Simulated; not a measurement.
# FeSi2: energy and pressure over a range of volumes

The task here is to estimate one member of a computed series from the others.

Program: an electronic-structure code. Level of theory: DFT PBEsol, scalar-relativistic. These are calculated values, not measurements.

### Starting point

Symmetry: P4/mmm, No. 123, tetragonal system. The conventional cell has a = 2.684 Å, b = 2.684 Å, c = 5.128 Å, α = 90.00°, β = 90.00°, γ = 90.00°. Fe (site symmetry 4/mmm) has 8 Si at 2.35 Å and 4 Fe at 2.68 Å as nearest neighbours. Si (site symmetry 4mm) has 4 Fe at 2.35 Å and 6 Si at 2.36 to 2.77 Å as nearest neighbours.

Coordinates:

```xyz
3
Lattice="2.6840 0.0000 0.0000 0.0000 2.6840 0.0000 0.0000 0.0000 5.1280" Properties=species:S:1:pos:R:3 pbc="T T T"
Fe    0.0000    0.0000    0.0000
Si    1.3420    1.3420    1.3846
Si    1.3420    1.3420    3.7434
```

Atoms are numbered in the order of the input: Fe1, Si2, Si3.

The first run:

File input.yaml:

```yaml
crystal:
  lattice:
    - [2.647725283, 0.0, 0.0]
    - [0.0, 2.647725283, 0.0]
    - [0.0, 0.0, 5.0586942069]
  atoms:
    - { symbol: Fe, position: [0.0, 0.0, 0.0], spin: 3.0 }
    - { symbol: Si, position: [0.5, 0.5, 0.27] }
    - { symbol: Si, position: [0.5, 0.5, 0.73] }
magnetization:
  spin_polarized: true
kpoints:
  mp_grid: { grid: [14, 14, 7] }
  band_path:
    path:
      - [0.0, 0.0, 0.0]
      - [0.0, 0.5, 0.0]
      - [0.5, 0.5, 0.0]
      - [0.0, 0.0, 0.0]
      - [0.0, 0.0, 0.5]
      - [0.0, 0.5, 0.5]
      - [0.5, 0.5, 0.5]
      - [0.0, 0.0, 0.5]
      - [0.0, 0.5, 0.0]
    npoints: 5
scf:
  occupations: { method: fermi_dirac, width: 0.08 }
hamiltonian:
  xc: pbesol
  pseudopotentials: { kind: all_electron, lapw: { basis_error: 0.0005 } }
output:
  forces: true
  stress: true
  eigenvalues: true
```

Command:

```console
dft run input.yaml --threads 1 --pin off --max-ram 6144MiB --backend cpu --events-out ev --progress --plain --runs-dir out
```

Steps of the session up to this table: Volume × 0.96, LAPW; Volume × 0.96, PAW; Volume × 0.96, crystal datasets; Volume × 0.99, LAPW; Volume × 0.99, PAW; Volume × 0.99, crystal datasets; Volume × 1.02, LAPW; Volume × 1.02, PAW; Volume × 1.02, crystal datasets; Volume × 1.06, LAPW; Volume × 1.06, PAW; Volume × 1.06, crystal datasets.

One of the session's tables, all rows but one given; the rest of the session is left out.

| method | volume (Å³/atom) | largest force (eV/Å) |
| --- | --- | --- |
| LAPW | 11.821 | 0.477 |
| LAPW | 12.191 | 0.309 |
| LAPW | 12.560 | 0.158 |
| LAPW | 13.053 | 0.021 |
| PAW | 11.821 | 0.475 |
| PAW | 12.191 | 0.308 |
| PAW | 12.560 | ? |
| PAW | 13.053 | 0.022 |
| crystal datasets | 11.821 | 0.478 |
| crystal datasets | 12.191 | 0.310 |
| crystal datasets | 12.560 | 0.158 |
| crystal datasets | 13.053 | 0.020 |

Estimate the missing values for PAW, 12.560.

**Answer.** largest force (eV/Å): 0.157. In the column «largest force (eV/Å)» it lies between PAW, 13.053 (0.022) and LAPW, 12.560 (0.158).

Caveats from the session: Shape and positions are held, so a fully relaxed modulus can be lower. Warnings in the runs' records: seeded moment not kept, crystal datasets made.

Time and hardware: 12 timed runs behind this (inputs of 3 atoms) took 16 s to 2 min of wall time each (median 40 s), on one thread of Arm Neoverse V2. The hosts were shared, so the times are rough. The program was a development build.
